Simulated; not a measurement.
**TiCd: enthalpy against pressure**

TiCd, P4/nmm, a = 2.857 Å, c = 8.908 Å. The structure is a COD entry; whether it is the stable form wasn't checked. The program: PBEsol, PAW, 420 eV, Γ-centred 14×14×6 mesh on 4 atoms, Gaussian smearing 0.10 eV; no spin polarisation. Cell and atoms are relaxed at each pressure, and no other structure is tried, so the rows at high pressure may lie past a change of phase. y is the enthalpy over the state at zero pressure; there V0 = 18.183 Å³/atom. The pressures are the targets, met within 0.03 GPa.

| P (GPa) | y (eV/atom) |
| --- | --- |
| -1.0 | -0.1141 |
| 0.0 | 0.0000 |
| 1.0 | 0.1129 |
| 4.0 | 0.4452 |
| 12.0 | 1.2918 |
| 25.0 | 2.5756 |
| 50.0 | ? |
| 90.0 | 8.0972 |

Problem. Fit y = c1 P + c2 P² + c3 P³ to the other rows, say what c1 and c2 mean, and predict the missing value.

Solution. Least squares on the rows shown. y = 0.11272 P − 0.00044024 P² + 2.0829×10⁻⁶ P³. Since dH/dP = V, c1 is V0: 0.11272 eV/GPa × 160.2 = 18.058 Å³ against 18.183; c2 = −V0/(2B0) gives B0 = 128 GPa, where a Birch–Murnaghan fit to the volumes of the same runs (not shown) gives 95 GPa: a cubic over this range folds the higher terms into c2. Above P = −c2/(3 c3) = 70 GPa the cubic's slope, the volume, would rise with pressure, so the form fails there. At P = 50.0 the fit asked for gives 4.7958 eV/atom. The run gave 4.8397 eV/atom, so the fit is 0.0439 eV/atom too low, 0.53 % of the span of the series, against an rms of 0.0008 eV/atom on the fitted rows. With a term in P⁴ added, a fit to the same known rows predicts 4.8651 eV/atom, a smaller miss on the other side.

The mesh isn't the same in all rows (14×14×6, 16×16×6).

Cost: 8 of the runs behind this (inputs of 4 atoms) took 81 s to 2.5 min of wall time each (median 1.9 min), on one thread of Arm Neoverse V1. For example: PBEsol cell relaxation, 2.2 min. Launch command of the longest: `dft run input.yaml --threads 1 --pin off --max-ram 2560MiB --backend cpu --events-out ev --progress --plain --runs-dir out`. The hosts were shared, and the program was a development build.
